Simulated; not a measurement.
KAgF3, space group Pm-3m: an equation of state with a fit, run with an electronic-structure code through its Python package.

`run_eos.py`:
```python
"""Bulk modulus of KAgF3 from an E(V) curve."""

import warnings

import dft as az
from ase.eos import EquationOfState
from ase.units import GPa
import numpy as np

XC = "lda"
SMEARING = "gaussian"
WIDTH_EV = 0.05
CUTOFF = 500
MESH = (6, 6, 6)

VECTORS = np.array([
    [4.313309, 0.0, 0.0],
    [0.0, 4.313309, 0.0],
    [0.0, 0.0, 4.313309],
])
SITES = [
    ("K", [0.5, 0.5, 0.5]),
    ("Ag", [0.0, 0.0, 0.0]),
    ("F", [0.0, 0.0, 0.5]),
    ("F", [0.5, 0.0, 0.0]),
    ("F", [0.0, 0.5, 0.0]),
]


def build(cell):
    crystal = az.Crystal(lattice=az.Lattice.of(cell))
    for symbol, position in SITES:
        crystal = crystal.atom(symbol, position)
    return crystal


def main() -> None:
    warnings.simplefilter("ignore", az.DeckWarning)

    # uniform scaling of the cell
    volumes, energies, pressures = [], [], []
    for scale in np.linspace(0.88, 1.12, 7):
        cell = VECTORS * scale ** (1 / 3)
        job = (
            build(cell).calculation()
            .functional(XC)
            .occupations(SMEARING, width=WIDTH_EV)
            .basis(CUTOFF)
            .kpoints(*MESH)
            .stress()
        )
        data = job.run(threads=1, pin="off").report
        volumes.append(abs(np.linalg.det(cell)) / len(SITES))
        energies.append(data["free_energy_ev"] / len(SITES))
        pressures.append(np.trace(data["stress_gpa"]) / 3)
        print(f"V = {volumes[-1]:8.4f} A^3/atom  F = {energies[-1]:.5f} eV/atom  P = {pressures[-1]:8.3f} GPa")

    eos = EquationOfState(volumes, energies, eos="murnaghan")
    v0, e0, bulk = eos.fit()
    print(f"V0 = {v0:.4f} A^3/atom, E0 = {e0:.5f} eV/atom, B = {bulk / GPa:.1f} GPa")


if __name__ == "__main__":
    main()
```

From its runs, with one value withheld:

| V (Å³/atom) | F less the lowest row shown (meV/atom) |
| --- | --- |
| 14.124 | ? |
| 14.766 | 1.39 |
| 15.408 | 0.00 |
| 16.050 | 11.05 |
| 16.691 | 31.68 |
| 17.333 | 59.67 |
| 17.975 | 93.25 |

What is the missing energy at 14.124 Å³ an atom?

A third-order Birch-Murnaghan fit, E = E0 + (9 V0 B0 / 16) [(t - 1)³ B' + (t - 1)² (6 - 4t)] with t = (V0/V)^(2/3), through the 6 rows shown gives V0 = 15.144 Å³, B0 = 81.1 GPa, B' = 5.14 and E0 = -1.13 meV. At V = 14.124 Å³, t = 1.04759, and the fit extrapolates to 18.94 meV. The run gave 18.87 meV, a miss of 0.07 meV.

The cell holds an odd number of electrons and is run without spin, so a magnetic state may lie lower. The mesh is modest for a metal, so energies can be off by several to tens of meV an atom and pressures by half a GPa or more; differences at equal mesh fare better. Pressure is positive in compression. The structure comes from a database of computed cells and needn't be a stable or known phase. It ran for 22 s on 1 thread of Arm Neoverse V2, on a shared host, peak memory 0.43 GiB.
